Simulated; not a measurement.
Computed properties of HgF (I4/mmm)

All numbers come from an electronic-structure code. The values are computed, non-magnetic, and not measurements.

Structure: a 4-atom cell of HgF started from a crystallographic database, at its r2SCAN+rVV10 minimum. The symmetry is I4/mmm (No. 139, tetragonal); conventional cell a = 3.593 Å, c = 11.015 Å, 17.77 Å³ an atom. Hg is surrounded by 1 F at 2.16 Å and 1 Hg at 2.53 Å; F is surrounded by 1 Hg at 2.16 Å.

Gaps on the r2SCAN+rVV10 cell, each the least over its mesh and the special points:
```
  level    k mesh  gap (eV)      kind  edges  least direct gap (eV)
    LDA  10×10×10      1.31  indirect  R → M                   2.48
    PBE  10×10×10      1.36  indirect  P → M                   2.55
PBE+SOC  10×10×10      1.37  indirect  P → M                   2.61
 r2SCAN  10×10×10      1.58  indirect  P → M                   2.89
```
PBE: smearing of 0.02 eV; the others have fixed occupations.
Wave cutoffs: 420 eV, 500 eV (r2SCAN).

With r2SCAN the valence top lies at P and the conduction bottom at M, 1.58 eV higher; the smallest vertical gap, at M, is 2.89 eV. Spin-orbit coupling changes the PBE gap by +0.01 eV, to 1.37 eV.

Spin-orbit coupling moves the least or the direct gap by up to 0.06 eV, so it is at the margin where a tenth of an eV counts. All these functionals give a gap of the same kind, indirect.

Only the levels marked +SOC include spin-orbit coupling.

Timing: 6 timed runs behind this (inputs of 4 atoms) took 3.1 to 59 s of wall time each (median 13 s), on 2 threads (processor not recorded). Among them: LDA single point, 3.1 s; PBE band structure, 4.1 s; r2SCAN single point, 7.3 s; r2SCAN+rVV10 relaxation, 59 s. The times give a sense of scale, and aren't a controlled comparison. The program was a development build.
